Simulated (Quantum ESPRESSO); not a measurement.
# Sn2Pt (Fm-3m) in Quantum ESPRESSO: a series of runs, part 2 of 2

Quantum ESPRESSO 7.5. The steps go on from the part before.

## (3) Single point, r2SCAN, 21.22 Å³/atom

Contents of pw.in:

```
&CONTROL
  calculation = 'scf'
  prefix = 'pwscf'
  outdir = './tmp'
  pseudo_dir = './pseudo'
  tprnfor = .true.
  tstress = .true.
  disk_io = 'nowf'
/
&SYSTEM
  ibrav = 0
  nat = 3
  ntyp = 2
  ecutwfc = 70
  nbnd = 32
  input_dft = 'r2scan'
  occupations = 'smearing'
  smearing = 'fd'
  degauss = 0.00367493
  nosym = .true.
  nr1 = 48
  nr2 = 48
  nr3 = 48
/
&ELECTRONS
  conv_thr = 1d-08
  electron_maxstep = 120
  mixing_beta = 0.5
/
ATOMIC_SPECIES
Pt   195.0840 Pt_ONCV_PBE-1.2.upf
Sn   118.7100 Sn_ONCV_PBE-1.2.upf
CELL_PARAMETERS angstrom
   0.0000000000    3.1690825155    3.1690825155
   3.1690825155    0.0000000000    3.1690825155
   3.1690825155    3.1690825155    0.0000000000
ATOMIC_POSITIONS crystal
Pt     0.0000000000    0.0000000000    0.0000000000
Sn     0.7500000000    0.7500000000    0.7500000000
Sn     0.2500000000    0.2500000000    0.2500000000
K_POINTS automatic
4 4 4 0 0 0
```

Potentials or basis: SG15 PBE 1.2.

Launch:

```
OMP_NUM_THREADS=1 mpirun -n 2 pw.x -nk 2 -in pw.in > pw.out
```

It took 2.9 min on 2 MPI ranks of Arm Neoverse V1, shared host; peak memory 0.28 GiB.

Results (log left out):

| Property | Result |
| --- | --- |
| Free energy | -6565.2945 eV |
| Pressure | 7.2 GPa |
| Band gap on the k mesh | none (metal or under the smearing width) |

Caveat: the k mesh is coarse (spacing up to 0.43 Å⁻¹), so the values aren't converged; the potentials were made for another functional, which shifts forces and pressure.

## (4) Single point, r2SCAN, 21.66 Å³/atom

pw.in, as its differences from that of step 3:

```diff
@@ -33,5 +33,5 @@
 CELL_PARAMETERS angstrom
-   0.0000000000    3.1690825155    3.1690825155
-   3.1690825155    0.0000000000    3.1690825155
-   3.1690825155    3.1690825155    0.0000000000
+   0.0000000000    3.1909389477    3.1909389477
+   3.1909389477    0.0000000000    3.1909389477
+   3.1909389477    3.1909389477    0.0000000000
 ATOMIC_POSITIONS crystal
```

Launch:

```
OMP_NUM_THREADS=1 mpirun -n 2 pw.x -nk 2 -in pw.in > pw.out
```

Wall time 3 min (2 MPI ranks of Arm Neoverse V1, shared host); peak memory 0.28 GiB.

Results (log left out):

```
Free energy            : -6565.3419 eV
Pressure               : 4.2 GPa
Band gap on the k mesh : none (metal or under the smearing width)
```

Caveat: the k mesh is coarse (spacing up to 0.43 Å⁻¹), so the values aren't converged; the potentials were made for another functional, which shifts forces and pressure.

## (5) Single point, r2SCAN, 22.10 Å³/atom

pw.in, as its differences from that of step 4:

```diff
@@ -33,5 +33,5 @@
 CELL_PARAMETERS angstrom
-   0.0000000000    3.1909389477    3.1909389477
-   3.1909389477    0.0000000000    3.1909389477
-   3.1909389477    3.1909389477    0.0000000000
+   0.0000000000    3.2125000000    3.2125000000
+   3.2125000000    0.0000000000    3.2125000000
+   3.2125000000    3.2125000000    0.0000000000
 ATOMIC_POSITIONS crystal
```

Launch:

```
OMP_NUM_THREADS=1 mpirun -n 2 pw.x -nk 2 -in pw.in > pw.out
```

Run time: 2.6 min. Hardware: 2 MPI ranks of Arm Neoverse V1, shared host; peak memory 0.28 GiB.

Results (log left out):

```yaml
Free_energy: -6565.3661 eV
Pressure: 1.5 GPa
Band_gap_on_the_k_mesh: none (metal or under the smearing width)
```

Caveat: the k mesh is coarse (spacing up to 0.42 Å⁻¹), so the values aren't converged; the potentials were made for another functional, which shifts forces and pressure.

## (6) Single point, r2SCAN, 22.54 Å³/atom

pw.in, as its differences from that of step 5:

```diff
@@ -33,5 +33,5 @@
 CELL_PARAMETERS angstrom
-   0.0000000000    3.2125000000    3.2125000000
-   3.2125000000    0.0000000000    3.2125000000
-   3.2125000000    3.2125000000    0.0000000000
+   0.0000000000    3.2337754545    3.2337754545
+   3.2337754545    0.0000000000    3.2337754545
+   3.2337754545    3.2337754545    0.0000000000
 ATOMIC_POSITIONS crystal
```

Potentials or basis: SG15 PBE 1.2.

Launch:

```
OMP_NUM_THREADS=1 mpirun -n 2 pw.x -nk 2 -in pw.in > pw.out
```

Run time: 2.9 min. Hardware: 2 MPI ranks of Arm Neoverse V1, shared host; peak memory 0.28 GiB.

The run converged. Its results:

```yaml
Free_energy: -6565.3696 eV
Pressure: -0.8 GPa
Band_gap_on_the_k_mesh: none (metal or under the smearing width)
```

Caveat: the k mesh is coarse (spacing up to 0.42 Å⁻¹), so the values aren't converged; the potentials were made for another functional, which shifts forces and pressure.

## (7) Single point, r2SCAN, 22.99 Å³/atom

pw.in, as its differences from that of step 6:

```diff
@@ -33,5 +33,5 @@
 CELL_PARAMETERS angstrom
-   0.0000000000    3.2337754545    3.2337754545
-   3.2337754545    0.0000000000    3.2337754545
-   3.2337754545    3.2337754545    0.0000000000
+   0.0000000000    3.2547745848    3.2547745848
+   3.2547745848    0.0000000000    3.2547745848
+   3.2547745848    3.2547745848    0.0000000000
 ATOMIC_POSITIONS crystal
```

Launch:

```
OMP_NUM_THREADS=1 mpirun -n 2 pw.x -nk 2 -in pw.in > pw.out
```

Run time: 2.7 min. Hardware: 2 MPI ranks of Arm Neoverse V1, shared host; peak memory 0.28 GiB.

It converged, with:

```
Free energy            : -6565.3547 eV
Pressure               : -2.9 GPa
Band gap on the k mesh : none (metal or under the smearing width)
```

Caveat: the k mesh is coarse (spacing up to 0.42 Å⁻¹), so the values aren't converged; the potentials were made for another functional, which shifts forces and pressure.

## (8) Single point, r2SCAN, 23.43 Å³/atom

pw.in, as its differences from that of step 7:

```diff
@@ -33,5 +33,5 @@
 CELL_PARAMETERS angstrom
-   0.0000000000    3.2547745848    3.2547745848
-   3.2547745848    0.0000000000    3.2547745848
-   3.2547745848    3.2547745848    0.0000000000
+   0.0000000000    3.2755061920    3.2755061920
+   3.2755061920    0.0000000000    3.2755061920
+   3.2755061920    3.2755061920    0.0000000000
 ATOMIC_POSITIONS crystal
```

Launch:

```
OMP_NUM_THREADS=1 mpirun -n 2 pw.x -nk 2 -in pw.in > pw.out
```

It took 2.9 min on 2 MPI ranks of Arm Neoverse V1, shared host; peak memory 0.3 GiB.

Results (log left out):

```
Free energy            : -6565.3234 eV
Pressure               : -4.7 GPa
Band gap on the k mesh : none (metal or under the smearing width)
```

Caveat: the k mesh is coarse (spacing up to 0.42 Å⁻¹), so the values aren't converged; the potentials were made for another functional, which shifts forces and pressure.

## (9) Equation of state, r2SCAN

Potentials or basis: SG15 PBE 1.2.

This step only gathers the single runs of the series.

What came out:

```yaml
Equilibrium_volume: 22.40 Å³/atom
Bulk_modulus: 117 GPa
Pressure_derivative_of_the_bulk_modulus: 5.0
```

Energy against volume, from the lowest point:
| volume (Å³/atom) | energy (meV/atom) |
| --- | --- |
| 20.776 | 49.59 |
| 21.218 | 25.03 |
| 21.660 | 9.21 |
| 22.102 | 1.15 |
| 22.544 | 0.00 |
| 22.986 | 4.97 |
| 23.428 | 15.37 |

Caveat: the k mesh is coarse (spacing up to 0.42 Å⁻¹), so the values aren't converged; the potentials were made for another functional, which shifts forces and pressure. Zero-point motion and thermal expansion aren't in these numbers.
